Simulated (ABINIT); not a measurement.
# Si (Fd-3m) in ABINIT: a series of runs

The runs below take Si through single point, with PBE, LDA.

All numbers are computed with ABINIT 10.8.3 (patched build); they aren't measurements. Logs are shortened: lines on timing, memory, paths and dates and some standing lists are left out, and cuts for length are marked. The log counts tension as positive stress, the text compression.

## (1) The structure

It takes space group Fd-3m (No. 227, cubic). The conventional cell has a = 5.444 Å, b = 5.444 Å, c = 5.444 Å, α = 90.00°, β = 90.00°, γ = 90.00°. Around Si (site symmetry -43m) lie 4 Si at 2.36 Å.

## (2) Single point, PBE

Contents of run.abi:

```
pp_dirpath "./"
pseudos "Si.upf"

acell 3*1.0
rprim
     0.0000000000     5.1435532945     5.1435532945
     5.1435532945     0.0000000000     5.1435532945
     5.1435532945     5.1435532945     0.0000000000
ntypat 1
znucl 14
natom 2
typat 1 1
xred
     0.5000000000     0.5000000000     0.5000000000
     0.7500000000     0.7500000000     0.7500000000

ecut 380.959407 eV

kptopt 1
ngkpt 6 6 6
nshiftk 1
shiftk 0.0 0.0 0.0

ixc 11

nband 8
occopt 3
tsmear 0.00183747

nstep 100
tolvrs 1.0e-10

iomode 3
prtwf 0
prtden 0
prteig 0
prtebands 0
enunit 1
prtvol 2
```

Potentials or basis: PseudoDojo NC SR PBE v0.5 stringent.

On the command line:

```sh
mpirun --bind-to none -np 4 abinit run.abi > log 2>&1
```

run.abo:

```text
.Version 10.8.3 of ABINIT
 Symmetries : space group Fd -3 m (#227); Bravais cF (face-center cubic)
================================================================================
 Values of the parameters that define the memory need of the present run
     intxc =       0    ionmov =       0      iscf =       7    lmnmax =       6
     lnmax =       6     mgfft =      27  mpssoang =       3    mqgrid =    3001
     natom =       2  nloc_mem =       1    nspden =       1   nspinor =       1
    nsppol =       1      nsym =      48    n1xccc =    2501    ntypat =       1
    occopt =       3   xclevel =       2
       mpw =         692          nfft =       19683          nkpt =          16
================================================================================
================================================================================

--------------------------------------------------------------------------------
------------- Echo of variables that govern the present computation ------------
--------------------------------------------------------------------------------
 -outvars: echo values of preprocessed input variables --------
            acell      1.0000000000E+00  1.0000000000E+00  1.0000000000E+00 Bohr
              amu      2.80855000E+01
             ecut      1.40000000E+01 Hartree
           enunit           1
              ixc          11
         kptrlatt        6    0    0      0    6    0      0    0    6
          kptrlen      4.36444970E+01
            natom           2
            nband           8
            ngfft          27      27      27
             nkpt          16
            nstep         100
             nsym          48
           ntypat           1
           occopt           3
           prtden           0
        prtebands           0
           prteig           0
           prtvol           2
            prtwf           0
            rprim      0.0000000000E+00  5.1435532945E+00  5.1435532945E+00
                       5.1435532945E+00  0.0000000000E+00  5.1435532945E+00
                       5.1435532945E+00  5.1435532945E+00  0.0000000000E+00
          spgroup         227
           tolvrs      1.00000000E-10
           tsmear      1.83747000E-03 Hartree
            typat      1  1
           xangst      2.7218511847E+00  2.7218511847E+00  2.7218511847E+00
                       4.0827767770E+00  4.0827767770E+00  4.0827767770E+00
            xcart      5.1435532945E+00  5.1435532945E+00  5.1435532945E+00
                       7.7153299418E+00  7.7153299418E+00  7.7153299418E+00
             xred      5.0000000000E-01  5.0000000000E-01  5.0000000000E-01
                       7.5000000000E-01  7.5000000000E-01  7.5000000000E-01
            znucl       14.00000

[... 162 lines left out ...]
  -5.30991   -2.64717    3.09925    3.09925    5.79785    7.63441    7.63441   12.01547
 kpt#   5, nband=  8, wtk=  0.02778, kpt=  0.1667  0.1667  0.0000 (reduced coord)
  -7.14131    2.24586    3.10805    3.10805    5.99647    8.55684    8.62027    8.62027
 kpt#   6, nband=  8, wtk=  0.11111, kpt=  0.3333  0.1667  0.0000 (reduced coord)
  -6.33160   -0.13690    2.30820    2.55707    6.25698    8.33355    8.81248    9.35310
 kpt#   7, nband=  8, wtk=  0.11111, kpt=  0.5000  0.1667  0.0000 (reduced coord)
  -5.15044   -2.28981    1.52796    2.52607    6.33207    8.38891    8.90931   10.69594
 kpt#   8, nband=  8, wtk=  0.11111, kpt= -0.3333  0.1667  0.0000 (reduced coord)
  -5.53169   -1.69561    1.26083    3.00205    6.73203    8.40312    8.51487   11.55074
 kpt#   9, nband=  8, wtk=  0.05556, kpt= -0.1667  0.1667  0.0000 (reduced coord)
  -6.67920    0.57802    1.89645    3.73084    7.30375    7.83735    8.13120    9.92523
 kpt#  10, nband=  8, wtk=  0.02778, kpt=  0.3333  0.3333  0.0000 (reduced coord)
  -5.73054   -0.71646    1.88914    1.88914    5.02891    6.29610   11.52440   11.52440
 kpt#  11, nband=  8, wtk=  0.11111, kpt=  0.5000  0.3333  0.0000 (reduced coord)
  -4.57522   -2.26176    0.68552    1.75303    5.36692    7.01293   11.71901   11.73237
 kpt#  12, nband=  8, wtk=  0.05556, kpt= -0.3333  0.3333  0.0000 (reduced coord)
  -4.38247   -2.46358   -0.08860    2.19264    5.86638   10.09586   10.74003   11.33228
 kpt#  13, nband=  8, wtk=  0.01389, kpt=  0.5000  0.5000  0.0000 (reduced coord)
  -3.50528   -3.50528    1.45652    1.45652    5.01685    5.01685   14.32509   14.32516
 kpt#  14, nband=  8, wtk=  0.11111, kpt=  0.5000  0.3333  0.1667 (reduced coord)
  -5.34872   -1.34418    0.74689    2.01283    7.14294    8.01387    8.50359   11.33192
 kpt#  15, nband=  8, wtk=  0.11111, kpt= -0.3333  0.3333  0.1667 (reduced coord)
  -4.37276   -2.53413    0.30852    1.55016    7.65554    7.83398   10.38345   10.78003
 kpt#  16, nband=  8, wtk=  0.05556, kpt= -0.3333  0.5000  0.1667 (reduced coord)
  -3.38782   -3.38782    0.67345    0.67345    7.04369    7.04369   11.02982   11.02982
 Total charge density [el/Bohr^3]
)     Maximum=    8.4631E-02  at reduced coord.    0.6296    0.6296    0.6296
)Next maximum=    8.4631E-02  at reduced coord.    0.1111    0.6296    0.6296
)     Minimum=    2.7636E-03  at reduced coord.    0.7407    0.7407    0.7407
)Next minimum=    2.7636E-03  at reduced coord.    0.7778    0.7407    0.7407
   Integrated=    8.0000E+00

--- !EnergyTerms
iteration_state     : {dtset: 1, }
comment             : Components of total free energy in Hartree
kinetic             :  3.06314098429571E+00
hartree             :  5.52901709518287E-01
xc                  : -3.08877448901929E+00
Ewald energy        : -8.37832950991593E+00
psp_core            :  5.49283591497897E-01
local_psp           : -2.31058317713274E+00
non_local_psp       :  1.15089616112444E+00
internal            : -8.46146472963162E+00
'-kT*entropy'       : -1.17368868036439E-06
total_energy        : -8.46146590332030E+00
total_energy_eV     : -2.30248216902447E+02
band_energy         : -2.20707295712491E-01
...

 Cartesian components of stress tensor (hartree/bohr^3)
  sigma(1 1)= -4.36016936E-05  sigma(3 2)=  0.00000000E+00
  sigma(2 2)= -4.36016936E-05  sigma(3 1)=  0.00000000E+00
  sigma(3 3)= -4.36016936E-05  sigma(2 1)=  0.00000000E+00

-Cartesian components of stress tensor (GPa)         [Pressure=  1.2828E+00 GPa]
- sigma(1 1)= -1.28280611E+00  sigma(3 2)=  0.00000000E+00
- sigma(2 2)= -1.28280611E+00  sigma(3 1)=  0.00000000E+00
- sigma(3 3)= -1.28280611E+00  sigma(2 1)=  0.00000000E+00

== END DATASET(S) ==============================================================
================================================================================

 -outvars: echo values of variables after computation  --------
            acell      1.0000000000E+00  1.0000000000E+00  1.0000000000E+00 Bohr
           etotal     -8.4614659033E+00
            fcart     -1.4723410562E-29  1.4723410562E-29 -1.4723410562E-29
                       1.4723410562E-29 -1.4723410562E-29  1.4723410562E-29
            rprim      0.0000000000E+00  5.1435532945E+00  5.1435532945E+00
                       5.1435532945E+00  0.0000000000E+00  5.1435532945E+00
                       5.1435532945E+00  5.1435532945E+00  0.0000000000E+00
           strten     -4.3601693599E-05 -4.3601693599E-05 -4.3601693599E-05
                       0.0000000000E+00  0.0000000000E+00  0.0000000000E+00
           xangst      2.7218511847E+00  2.7218511847E+00  2.7218511847E+00
                       4.0827767770E+00  4.0827767770E+00  4.0827767770E+00
             xred      5.0000000000E-01  5.0000000000E-01  5.0000000000E-01
                       7.5000000000E-01  7.5000000000E-01  7.5000000000E-01
 Calculation completed.
```

Wall time 1.5 s (4 MPI ranks of Arm Neoverse V1, shared host); peak memory 0.2 GiB.

Results:

```yaml
Free_energy: -230.2482 eV
Pressure: 1.3 GPa
Band_gap_on_the_k_mesh: 0.72 eV, indirect (least direct gap 2.55 eV)
Valence_electrons_inside_the_program's_atomic_spheres: Si 1.79, 1.75 (radii [1.0584] Å)
```

Levels at points of the mesh, in eV from the valence-band top:
```csv
k point,band 1,band 2,band 3,band 4,band 5,band 6,band 7,band 8
"(0.00, 0.00, 0.00)",-11.92,0.00,0.00,0.00,2.55,2.55,2.55,3.26
"(0.50, 0.00, 0.00)",-9.61,-6.94,-1.20,-1.20,1.50,3.34,3.34,7.72
"(0.50, 0.50, 0.00)",-7.80,-7.80,-2.84,-2.84,0.72,0.72,10.03,10.03
```

Caveat: the cutoff is short for stress, so the pressure is rough.

## (3) Single point, LDA

Contents of run.abi:

```
# Pseudopotentials
pp_dirpath "./"
pseudos "Si.upf"

# Structure
acell 7.2740828278 7.2740828278 7.2740828278
rprim
     0.0000000000     0.7071067812     0.7071067812
     0.7071067812     0.0000000000     0.7071067812
     0.7071067812     0.7071067812     0.0000000000
ntypat 1
znucl 14
natom 2
typat 1 1
xred
     0.5000000000     0.5000000000     0.5000000000
     0.7500000000     0.7500000000     0.7500000000

# Plane-wave basis
ecut 14.0

# k points
kptopt 1
ngkpt 6 6 6
nshiftk 1
shiftk 0.0 0.0 0.0

# Exchange and correlation
ixc 7

# Bands and occupations
nband 8
occopt 3
tsmear 0.05 eV

# SCF cycle
nstep 100
tolvrs 1.0e-10

# Output
iomode 3
prtwf 0
prtden 0
prteig 0
prtebands 0
enunit 2
```

Potentials or basis: PseudoDojo NC SR LDA v0.4.1 standard.

On the command line:

```sh
abinit run.abi > log 2>&1
```

It took 2.7 s on 1 thread of Arm Neoverse V1, shared host; peak memory 0.06 GiB.

The run converged. Its results:

```
Free energy                                           : -231.9507 eV
Pressure                                              : -2.5 GPa
Band gap on the k mesh                                : 0.63 eV, indirect (least direct gap 2.53 eV)
Valence electrons inside the program's atomic spheres : Si 1.81, 1.76 (radii [1.0584] Å)
```

Levels at points of the mesh, in eV from the valence-band top:
```csv
k point,band 2,band 3,band 4,band 5,band 6,band 7
"(0.00, 0.00, 0.00)",0.00,0.00,0.00,2.53,2.53,2.53
"(0.50, 0.00, 0.00)",-6.96,-1.19,-1.19,1.39,3.31,3.31
"(0.50, 0.50, 0.00)",-7.80,-2.83,-2.83,0.63,0.63,9.91
```
